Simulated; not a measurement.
## Band structure of Te$_{2}$Pd

```xyz
3
Lattice="4.0701 0.0000 0.0000 -2.0350 3.5248 0.0000 0.0000 0.0000 5.2331" Properties=species:S:1:pos:R:3 pbc="T T T"
Te    0.0000    2.3499    1.3663
Te    2.0350    1.1749    3.8668
Pd    0.0000    0.0000    0.0000
```

Atoms are numbered in the order listed.

Structure from Materials Project entry mp-782 (possibly hypothetical), not relaxed further.

Spin polarisation is left out, and whether a magnetic state lies lower isn't shown here.

Spin–orbit coupling is left out, though it moves levels of the heavy atoms by tenths of an eV or more.

Level of theory: DFT, PBE, all-electron LAPW, scalar-relativistic.

Numerical set-up: a Γ-centred 12×12×8 k mesh, Fermi–Dirac smearing of 0.05 eV, basis error target 1 meV/atom, no spin polarisation.

Points in fractions of the reciprocal vectors of this cell: Γ (0, 0, 0), M (0.5, 0, 0), K (0.333, 0.333, 0), A (0, 0, 0.5), L (0.5, 0, 0.5), H (0.333, 0.333, 0.5). The path joins them by straight lines in the order Γ–M–K–Γ–A–L–H–A–L; legs that retrace an earlier one aren't tabulated. Energies are in eV from the Fermi level.

Question: Is there a gap?

Answer: none: bands cross the Fermi level, a metal.

Question: List the levels between -8 and 6 eV at the symmetry points.

Answer: 
Γ: -5.93, -4.92 (×2), -3.32 (×2), -2.31, -0.07 (×2), 0.73 (×2), 1.79, 3.16, 5.07
M: -5.62, -4.37, -4.16, -3.27, -3.11, -3.02, -2.95, -2.89, -2.35, 0.07, 2.23, 3.97, 5.83
K: -5.47, -4.80 (×2), -3.80 (×2), -3.19, -1.61 (×2), -1.52, -0.42 (×2), 3.71
A: -4.82 (×2), -3.94, -3.34 (×2), -1.90, -0.94, -0.82 (×2), 1.83 (×2), 4.66, 5.57 (×2)
L: -6.14, -5.27, -4.65, -3.69, -3.12, -3.07, -2.80, -1.83, -0.36, 0.22, 1.26, 4.78, 5.02
H: -5.41 (×2), -4.43, -3.67, -3.59 (×2), -3.12, -2.51 (×2), 2.33 (×2)

Cost: the run behind this (3 atoms in its input) needed 1.7 min of wall time on one thread (processor not recorded). Launch command: `dft run input.yaml --threads 1 --pin off --max-ram 3072MiB --backend cpu --events-out ev --progress --plain --runs-dir out`. The program was a development build.
